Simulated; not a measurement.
**Varying the input for TiRh₃**

All trials start from this input:

```yaml
crystal:
  lattice:
    - [3.82597031, 0.0, 0.0]
    - [0.0, 3.82597031, 0.0]
    - [0.0, 0.0, 3.82597031]
  atoms:
    - { symbol: Ti, position: [0.0, 0.0, 0.0] }
    - { symbol: Rh, position: [0.5, 0.5, 0.0] }
    - { symbol: Rh, position: [0.5, 0.0, 0.5] }
    - { symbol: Rh, position: [0.0, 0.5, 0.5] }
basis:
  ecutwfc: 420
kpoints:
  mp_grid: { grid: [4, 4, 4] }
hamiltonian:
  xc: pbe
scf:
  occupations: { method: gaussian, width: 0.1 }
output:
  forces: true
  stress: true
  eigenvalues: true
```

Command:

```bash
dft run input.yaml --threads 1 --pin off --max-ram 1331MiB --backend cpu --events-out ev --progress --plain --runs-dir out
```

The run converges in 6 SCF iterations on 10 irreducible k-points: pressure 3.92 GPa, no gap.

Settings here are deliberately varied, not converged. Each trial's input is given as a difference from the reference's; energies are extrapolated to zero smearing where there is one, and pressure is positive in compression.

Trial 1:

```diff
 scf:
-  occupations: { method: gaussian, width: 0.1 }
+  occupations: { method: methfessel_paxton, width: 0.066 }
```

The run converges in 8 SCF iterations on 10 irreducible k-points: energy 0.40 meV per atom above the reference, pressure 3.85 GPa, no gap.

Trial 2 (volume scaled):

```diff
 crystal:
   lattice:
-    - [3.82597031, 0.0, 0.0]
-    - [0.0, 3.82597031, 0.0]
-    - [0.0, 0.0, 3.82597031]
+    - [4.0543750067, 0.0, 0.0]
+    - [0.0, 4.0543750067, 0.0]
+    - [0.0, 0.0, 4.0543750067]
 basis:
-  ecutwfc: 420
+  ecutwfc: "13 Ha"
+  precision: f64
 kpoints:
-  mp_grid: { grid: [4, 4, 4] }
+  mp_grid: { grid: [1, 1, 1] }
 hamiltonian:
-  xc: pbe
+  xc: revpbe
 scf:
+  n_extra_bands: 20
+  mixing: { algorithm: anderson, preconditioner: kerker_dos }
+  max_iter: 78
 output:
+  efg: {}
+magnetization:
+  spin_polarized: true
```

The run converges in 51 SCF iterations on 1 irreducible k-point: pressure -0.49 GPa, no gap, cell moment 1.00 μB. It warns that the cutoff lies under the recommended one, 420 eV for these potentials; that field gradients leave spin–orbit coupling out; that no starting moments were given; that the state wasn't tested for a lower one.

Trial 3:

```diff
 kpoints:
-  mp_grid: { grid: [4, 4, 4] }
+  mp_grid: { grid: [2, 3, 2] }
 hamiltonian:
+  dispersion: d3bj
 scf:
-  occupations: { method: gaussian, width: 0.1 }
+  occupations: { method: fermi_dirac, width: "0.005 Ry" }
+  max_iter: 30
+  convergence: { dr2_threshold: "1e-8 eV" }
+relax:
+  adjacent_minimum: "off"
+  f_tol: 0.02
+  max_steps: 5
```

The relaxation ends after 1 step and 8 SCF iterations, 0.00 meV per atom in free energy under its start, at 14.00 Å³/atom: pressure -3.23 GPa, no gap. It warns that the SCF threshold is loose for the stress; that the mesh lowers the symmetry.

Trial 4:

```diff
 kpoints:
-  mp_grid: { grid: [4, 4, 4] }
+  mp_grid: { kspacing: 0.64 }
 hamiltonian:
-  xc: pbe
+  xc: pbesol
 scf:
-  occupations: { method: gaussian, width: 0.1 }
+  occupations: { method: methfessel_paxton, width: "0.005 Ry" }
+  max_iter: 80
+  convergence: { dr2_threshold: "1e-6 eV" }
```

The run converges in 8 SCF iterations on 4 irreducible k-points: pressure -4.12 GPa, no gap. It warns that the SCF threshold is loose for the forces; that the SCF threshold is loose for the stress.

Trial 5 (strained):

```diff
 crystal:
   lattice:
-    - [3.82597031, 0.0, 0.0]
-    - [0.0, 3.82597031, 0.0]
-    - [0.0, 0.0, 3.82597031]
+    - [3.7918055084, 0.0198798498, -0.0130612649]
+    - [0.0198798498, 3.737279412, -0.0442750107]
+    - [-0.0130612649, -0.0442750107, 3.7940180362]
 scf:
+  n_extra_bands: 1
```

The run converges in 7 SCF iterations on 36 irreducible k-points: energy 40.7 meV per atom above the reference, pressure 15.44 GPa, no gap.

Trial 6:

```diff
+relax:
+  adjacent_minimum: "off"
+  f_tol: 0.002
+  max_steps: 5
```

The relaxation ends after 1 step and 6 SCF iterations, 0.00 meV per atom in free energy under its start, at 14.00 Å³/atom: the reference's energy to 0.01 meV per atom, pressure 3.92 GPa, no gap. It warns that the SCF threshold is loose for the stress.

Wall times with 4 atoms in the input: PBEsol single point, 2.7 s; PBE single point (3 runs), 3 to 8.3 s each; PBE+D3(BJ) relaxation, 3.1 s; PBE relaxation, 3.6 s; revPBE single point, 12 s. They ran on one thread (processor not recorded). This isn't a like-for-like benchmark. The program was a development build.
